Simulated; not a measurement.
Input

```yaml
crystal:
  lattice:
    - [0.0, 2.5208522565, 2.5208522565]
    - [2.5208522565, 0.0, 2.5208522565]
    - [2.5208522565, 2.5208522565, 0.0]
  atoms:
    - { symbol: Th, position: [0.0, 0.0, 0.0] }
hamiltonian:
  xc: blyp
  pseudopotentials:
    kind: paw_fr
    paw:
      Th: "pseudopotentials/Th.paw"
basis:
  ecutwfc: 420
  fft_grid_basis: typed
kpoints:
  mp_grid: { grid: [11, 11, 11], shift: [0, 0, 0] }
magnetization:
  noncollinear: true
  spin_orbit: true
scf:
  occupations: { method: fermi_dirac, width: 0.1 }
```

Terminal output

```
Engine: dft, aarch64-unknown-linux-gnu
Pseudopotentials: kind: paw_fr
Pseudopotential: Th, paw_fr, valence charge 12, recommended cutoff 420 eV (normal) 
Functional definition: BLYP
  parameter beta = 0.0042
  parameter a = 0.04918
  parameter b = 0.132
  parameter c = 0.2533
  parameter d = 0.349
  exchange = b88_x(beta = beta)
  correlation = lyp_c(a = a, b = b, c = c, d = d)
non-collinear run that drives no moment, with spin-orbit: no starting moment large enough to seed its density (crystal.atoms[].spin), no starting occupations that ask for one, no magnetisation constraint and no magnetic field, so the semilocal B_xc is pinned to zero
Crystal: 1 atoms, lattice volume = 32.039 Å³
Basis set: ecut = 420 eV, 609 PW (Γ), exchange–correlation on 48×48×48 points (8 copies of the dense FFT grid, shifted against one another)
Bands: 20, of which v1, the nominal top of the filled ones, is band 12 counted from 1 (11 counted from 0)
Symmetry: 48 space group operations + 48 with time reversal
Magnetic group: BNS 225.117 (UNI 1619), of the structure as read, at distance tolerance 3.2e-5 Å
k-points: 56 of 1331
Projection manifold: j_resolved (fully-relativistic pseudo-atomic orbitals)
Non-local potential: Th, projectors of the file, l = 0: 3, l = 1: 4, l = 2: 4, l = 3: 6
PAW form: soft (Blöchl's): semilocal exchange-correlation on the pseudo side does not see the compensation charge
PAW frozen core: Th, regenerated for the run's functional, and the local potential with it (the file was generated under x = pbe(κ = 0.804, μ = 0.2195149727645171), c = pbe(β = 0.06672455060314922))
PAW one-centre angular grid: Th, 590 points (default); XC on 96 Gauss nodes
Initial density: superposition of atomic densities (chi_scale 0.1, normalization cell)
Initial wavefunctions: pseudopotential atomic-orbital guess
Functional: x = b88, c = lyp
SCF iter   1: F=—  HF=-13339.708557 eV  |F-HF|=—  |Δ(HF+E_count)|=         —  Δρ=2.66e-2  dr2=3.25e-1  dr2_m=0.00e0 (ungated)  ethr=3.10e-3  |M|=0.00e0 ∫|m|=0.00e0 μB  |m|>n=0.0e0 m-floor=0.0e0 τ_xc=0.0e0  β_m=0.30  ⟨swp⟩=4.2  Hψ=3026  notcnv=0
SCF iter   2: F=—  HF=-13339.651327 eV  |F-HF|=—  |Δ(HF+E_count)|=   5.72e-2  Δρ=1.98e-2  dr2=1.83e-1  dr2_m=0.00e0 (ungated)  ethr=2.70e-3  |M|=0.00e0 ∫|m|=0.00e0 μB  |m|>n=0.0e0 m-floor=0.0e0 τ_xc=0.0e0  β_m=0.65  ⟨swp⟩=2.1  Hψ=977  notcnv=0
SCF iter   3: F=—  HF=-13339.578624 eV  |F-HF|=—  |Δ(HF+E_count)|=   7.27e-2  Δρ=2.70e-3  dr2=2.01e-3  dr2_m=0.00e0 (ungated)  ethr=1.52e-3  |M|=0.00e0 ∫|m|=0.00e0 μB  |m|>n=0.0e0 m-floor=0.0e0 τ_xc=0.0e0  β_m=0.82  ⟨swp⟩=3.2  Hψ=1287  notcnv=0
SCF iter   4: F=—  HF=-13339.579499 eV  |F-HF|=—  |Δ(HF+E_count)|=   8.74e-4  Δρ=7.99e-4  dr2=3.15e-4  dr2_m=0.00e0 (ungated)  ethr=1.68e-5  |M|=0.00e0 ∫|m|=0.00e0 μB  |m|>n=0.0e0 m-floor=0.0e0 τ_xc=0.0e0  β_m=0.81  ⟨swp⟩=2.0  Hψ=1124  notcnv=0
SCF iter   5: F=—  HF=-13339.579404 eV  |F-HF|=—  |Δ(HF+E_count)|=   9.49e-5  Δρ=8.31e-5  dr2=2.34e-6  dr2_m=0.00e0 (ungated)  ethr=2.62e-6  |M|=0.00e0 ∫|m|=0.00e0 μB  |m|>n=0.0e0 m-floor=0.0e0 τ_xc=0.0e0  β_m=0.86  ⟨swp⟩=2.5  Hψ=900  notcnv=0
SCF iter   6: F=—  HF=-13339.579404 eV  |F-HF|=—  |Δ(HF+E_count)|=   1.33e-7  Δρ=1.86e-5  dr2=1.45e-7  dr2_m=0.00e0 (ungated)  ethr=1.95e-8  |M|=0.00e0 ∫|m|=0.00e0 μB  |m|>n=0.0e0 m-floor=0.0e0 τ_xc=0.0e0  β_m=0.89  ⟨swp⟩=2.7  Hψ=862  notcnv=0
SCF iter   7: F=-13339.579404 eV  HF=-13339.579404 eV  |F-HF|=2.15e-10  |Δ(HF+E_count)|=   4.37e-9  Δρ=1.72e-6  dr2=1.03e-9  dr2_m=0.00e0 (ungated)  ethr=8.33e-10  |M|=0.00e0 ∫|m|=0.00e0 μB  |m|>n=0.0e0 m-floor=0.0e0 τ_xc=0.0e0  ⟨swp⟩=2.1  Hψ=1127  notcnv=0
SCF 1 converged in 7 iterations: F = -13339.579404 eV  dr2 = 1.03e-9
SCF converged after 7 iterations
Magnetization: |M| = 0.0000 μB,  M = (+0.0000, +0.0000, +0.0000) μB
Absolute magnetization: 0.0000 μB (∫|m|)
  site 0: m = (+0.0000, +0.0000, +0.0000) μB, |m| = 0.0000 μB  (R = 1.47 Å)
Free energy (F): -13339.579404 eV
Harris-Foulkes:  -13339.579404 eV  (|F-HF|=2.15e-10)
Internal energy: -13339.536107 eV  (E = F + TS)
E sigma→0 (E₀):  -13339.557755 eV
Entropy (-TS):   -0.043297 eV (-43.297 meV/atom)
Fermi energy:    16.351749 eV
--- Per-component energies (eV) ---
  E_band       = 3.480329
  E_kinetic    = 228.446906
  E_local      = -321.758750  (includes V_loc(G=0)·N_el)
  E_nonlocal   = 157.186189
  E_hartree    = 79.801194
  E_xc         = -385.312182
  E_vxc        = -172.403423  (∫ρ·V_xc dr)
  E_paw        = -12155.173858  (= ΣΔE_a)
  E_vpaw       = -47.593426  (= ΣTr[D̂ρ^β])
  E_aug_tail   = -0.000001  (compensation charges beyond the density's cutoff)
  E_ewald      = -942.829544
  E_core_change = 0.103940  (= ΣΔE_core)
  E_smearing   = -0.043297  (= −TS)
  E_closure    = 0.000000  (closes the sum)
  Σ components = -13339.579404   (vs F -13339.579404, Δ=0.00e0)
```

The run behind this needed 3.2 s (wall time) on 4 threads (processor not recorded). The program was a development build.
